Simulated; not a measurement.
The system is InTe.

```
Te In
1.0
     0.00000    3.08000    3.08000
     3.08000    0.00000    3.08000
     3.08000    3.08000    0.00000
Te In
1 1
Direct
  0.50000 0.50000 0.50000
  0.00000 0.00000 0.00000
```

Base run:

| Property | Result |
| --- | --- |
| Program | unnamed code |
| Functional | PBE |
| Potentials or basis | built-in PAW |
| Cutoff | 600 eV |
| Density cutoff | 2400 eV |
| k mesh | 8 × 8 × 8 |
| Occupations | fermi-dirac, width 0.05 eV |
| Spin | no spin polarisation |

Its results: band gap on the k mesh none (metal or under the smearing width); pressure 3.0 GPa.

Question: The run is repeated on the same cell with these changes: functional from PBE to SVWN5; cutoff from 600 eV to 420 eV (not typed: the program's choice for these potentials). What comes out?

Answer: Band gap on the k mesh none (metal or under the smearing width); pressure -1.4 GPa.

SVWN5 binds more tightly than PBE, so the same cell stands under less pressure.

Caveats: spin-orbit coupling is left out, which moves the levels of the heavy elements (some runs); the PAW data sets come from PBE, with cores solved anew for the run's functional, which leaves a small shift of forces and pressure (some runs).

Wall time of the runs with 2 atoms in the input: PBE single point, 1.9 s; SVWN5 band structure, 3.2 s. They ran on 2 threads of Arm Neoverse V1. Each time covers all that its run computed. The hosts were shared, so the times are rough. The program was a development build.
